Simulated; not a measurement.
## GaBi, space group F-43m: an equation of state with a fit, step by step

With the Python package of the program (0.2.0).

Notebook, run cell by cell (the value of a cell's last expression is shown):

**Cell 1**
```python
import warnings

import dft as az
import numpy as np
from scipy.optimize import curve_fit
```

**Cell 2**
```python
vectors0 = np.array([
    [0.0, 3.18266425, 3.18266425],
    [3.18266425, 0.0, 3.18266425],
    [3.18266425, 3.18266425, 0.0],
])
sites = [
    ("Ga", [0.25, 0.25, 0.25]),
    ("Bi", [0.0, 0.0, 0.0]),
]
```

**Cell 3**
```python
def make_crystal(cell):
    crystal = az.Crystal(lattice=az.Lattice.of(cell))
    for symbol, position in sites:
        crystal = crystal.atom(symbol, position)
    return crystal
```

**Cell 4**
```python
def vinet(v, e0, v0, b0, b1):
    eta = (v / v0) ** (1 / 3)
    return e0 + 2 * b0 * v0 / (b1 - 1) ** 2 * (2 - (5 + 3 * b1 * (eta - 1) - 3 * eta) * np.exp(-1.5 * (b1 - 1) * (eta - 1)))
```

**Cell 5**
```python
warnings.simplefilter("ignore", az.DeckWarning)

# uniform scaling of the cell
volumes, energies = [], []
for scale in np.linspace(0.88, 1.12, 7):
    cell = vectors0 * scale ** (1 / 3)
    base = (
        make_crystal(cell).calculation()
        .functional("PBEsol", dispersion="d3bjatm")
        .occupations(az.OccupationsMethod.FERMI_DIRAC, width=0.05)
        .scf(tolerance=1e-08)
        .basis(500)
        .kpoints(8, 8, 8)
    )
    data = base.run(threads=1).report
    volumes.append(abs(np.linalg.det(cell)) / len(sites))
    energies.append(data["free_energy_ev"] / len(sites))
    print(f"V = {volumes[-1]:8.4f} A^3/atom  F = {energies[-1]:.5f} eV/atom")
```
Output:
```text
V =  28.3697 A^3/atom  F = -7992.83382 eV/atom
V =  29.6593 A^3/atom  F = -7992.85765 eV/atom
V =  30.9488 A^3/atom  F = -7992.86283 eV/atom
V =  32.2383 A^3/atom  F = -7992.85323 eV/atom
V =  33.5279 A^3/atom  F = -7992.83190 eV/atom
V =  34.8174 A^3/atom  F = -7992.80131 eV/atom
V =  36.1069 A^3/atom  F = -7992.76344 eV/atom
```

**Cell 6**
```python
guess = (min(energies), volumes[int(np.argmin(energies))], 0.5, 4.5)
(e0, v0, b0, b1), _ = curve_fit(vinet, np.array(volumes), np.array(energies), p0=guess, maxfev=20000)
print(f"Vinet fit: V0 = {v0:.4f} A^3/atom, B0 = {160.21766 * b0:.1f} GPa, B1 = {b1:.2f}")
print("largest residual", round(1000 * float(np.abs(vinet(np.array(volumes), e0, v0, b0, b1) - energies).max()), 3), "meV/atom")
```
Output:
```text
Vinet fit: V0 = 30.7113 A^3/atom, B0 = 45.5 GPa, B1 = 4.49
largest residual 0.011 meV/atom
```

A third-order Birch-Murnaghan fit through the 7 points (the script's own form differs a little) has its minimum at 30.71 Å³ an atom, 4.7 % below the typed cell, with a bulk modulus of 45 GPa and dB/dP = 4.6. From that minimum the energy rises by 29.3 meV an atom on the compressed side and 99.6 meV on the expanded side.

What to keep in mind:
- The settings weren't tested for convergence.
- Dispersion corrections can be off by several per cent in the lattices of metals, and by several GPa in the pressure at a fixed cell.
- For a metal this k-point mesh is coarse: on a finer one energies can move by several to tens of meV an atom and pressures by half a GPa or more, differences at one mesh by less.
- Spin-orbit coupling, which matters for elements this heavy, is left out.
- The structure comes from a database of computed cells and needn't be a stable or known phase.
- Wall time of the script: 8.4 s on 1 thread of AMD EPYC 9R45 96-Core Processor (Zen 5), on a shared host, peak memory 0.52 GiB.
